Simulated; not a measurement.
# AlAgS2: the cell at several levels of theory

An exercise on one series of results from a longer session: the logs are not shown, and one member is left open.

Code: an electronic-structure code. PAW datasets, plane waves, zero pressure. (Simulation; spin polarisation is off.)

### Starting point

It is trigonal, P3m1 (No. 156); conventional cell a = 3.500 Å, c = 6.840 Å, 18.14 Å³ an atom. Al has 6 S at 2.39 Å; Ag has 4 S at 2.46–2.73 Å; S has 3 Al at 2.39 Å and 1 Ag at 2.46 Å; S has 3 Al at 2.39 Å and 3 Ag at 2.73 Å.

Coordinates:

Space group P3m1 (No. 156). a = 3.500 Å, b = 3.500 Å, c = 6.840 Å, α = 90.00°, β = 90.00°, γ = 120.00°
```tsv
atom	site	symmetry	x	y	z
Al	1a	3m.	0.0000	0.0000	0.0000
Ag	1b	3m.	0.3333	0.6667	0.5450
S	1b	3m.	0.3333	0.6667	0.1860
S	1c	3m.	0.6667	0.3333	0.8140
```

Set-up of the first run:

input.yaml reads:

```yaml
crystal:
  lattice:
    - [3.5, 0.0, 0.0]
    - [-1.75, 3.0310889132, 0.0]
    - [0.0, 0.0, 6.84]
  atoms:
    - { symbol: Al, position: [0.0, 0.0, 0.0] }
    - { symbol: Ag, position: [0.3333333333, 0.6666666667, 0.545] }
    - { symbol: S, position: [0.3333333333, 0.6666666667, 0.186] }
    - { symbol: S, position: [0.6666666667, 0.3333333333, 0.814] }
kpoints:
  mp_grid: { grid: [12, 12, 4] }
hamiltonian:
  xc: pbe
scf:
  occupations: { method: fermi_dirac, width: 0.02 }
relax:
  f_tol: 0.005
  cell: {}
```

On the command line:

```sh
$ dft run input.yaml --threads 2 --pin off --max-ram 2211MiB --backend cpu --events-out ev --progress --plain --runs-dir out
```

Steps of the session up to this table: PBE: cell and atoms; Relaxing with r2SCAN; Relaxing with PBEsol; Relaxing with LDA; Relaxation with HSE06.

One of the session's tables, all rows but one given; the rest of the session is left out.

| level | a (Å) | c (Å) | volume (Å³/atom) |
| --- | --- | --- | --- |
| PBE | 3.542 | 6.879 | 18.685 |
| r2SCAN | 3.517 | 6.853 | 18.350 |
| PBEsol | ? | ? | ? |
| LDA | 3.467 | 6.673 | 17.365 |
| HSE06 | 3.522 | 6.851 | 18.395 |

**Question.** Estimate the row for PBEsol.

**Answer.** a (Å): 3.496; c (Å): 6.754; volume (Å³/atom): 17.867. In the column «a (Å)» it lies between LDA (3.467) and r2SCAN (3.517).

LDA gives the smallest cell and PBE the largest; they differ by 7.6 % in volume, a mean of 2.5 % in length. The meshes differ: PBE 12×12×4, r2SCAN 12×12×4, PBEsol 12×12×4, LDA 12×12×4, HSE06 6×6×2.

Wall-clock times with 4 atoms in the input: PBE relaxation, 17 s; LDA relaxation, 18 s; PBEsol relaxation, 19 s; r2SCAN relaxation, 36 s; HSE06 relaxation, 2 min. They ran on 2 threads (processor not recorded). The times give a sense of scale, and aren't a controlled comparison. The program was a development build.
